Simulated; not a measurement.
An input (plane waves, PAW) for Gd2Mo2C3 that has something wrong with it:

```yaml
crystal:
  lattice:
    - [5.9618510147, -1.687592347, -0.0203996445]
    - [5.9618510147, 1.687592347, -0.0203996445]
    - [-2.2874628903, 0.0, 5.3140084237]
  atoms:
    - { symbol: gd, position: [0.3913676235, 0.3913676235, 0.1798239026], spin: 7.0 }
    - { symbol: Gd, position: [0.6086323765, 0.6086323765, 0.8201760974], spin: 7.0 }
    - { symbol: Mo, position: [0.1585233366, 0.1585233366, 0.3243334197] }
    - { symbol: Mo, position: [0.8414766634, 0.8414766634, 0.6756665803] }
    - { symbol: C, position: [0.2496322319, 0.2496322319, 0.7296116842] }
    - { symbol: C, position: [0.7503677681, 0.7503677681, 0.2703883158] }
    - { symbol: C, position: [0.0, 0.0, 0.0] }
basis:
  ecutwfc: 420
  ecutrho_ratio: 4
kpoints:
  mp_grid: { grid: [8, 8, 6] }
hamiltonian:
  xc: pbe
  hubbard: { sites: [{ species: Gd, l: f, u_eff: 6.0 }] }
scf:
  occupations: { method: gaussian, width: 0.05 }
  max_iter: 80
output:
  forces: true
  stress: true
magnetization:
  spin_polarized: true
```

Launched as:
```sh
dft run input.yaml --threads 4 --pin off --max-ram 8192MiB --backend cpu --events-out ev --progress --plain --runs-dir out
```

Task: What is wrong with it?

Result: An unknown element. Against the sound input: crystal.atoms[0].symbol: "Gd" → "gd" (the cap on iterations is only a precaution).

What the program printed:

```
Error: YAML parse error: error: line 7 column 17: `gd` is not an element symbol (H … Og, case-exact)
```

The input was refused before any iteration. It ran for 0.02 s on 4 threads of Arm Neoverse V1, with other jobs on the host, peak memory 0.02 GiB. The run before the change (PBE+U (U_eff = 6 eV on Gd 4f), 420 eV, 8×8×6 mesh) gave:

```tsv
run	P (GPa)	gap on the mesh (eV)	cell moment (μB)	largest force component (eV/Å)
sound	0.0	metal	14.10	0.002
```

The two runs also differ in their start: the sound one had the moments 7.64, 7.64, 0.00, 0.00, 0.00, 0.00, 0.00 μB typed, and went on from the state of an earlier run.

The chain of runs began from a measured cell (COD), expanded in volume.

Of that run: The run wasn't fully tested for a lower electronic state.
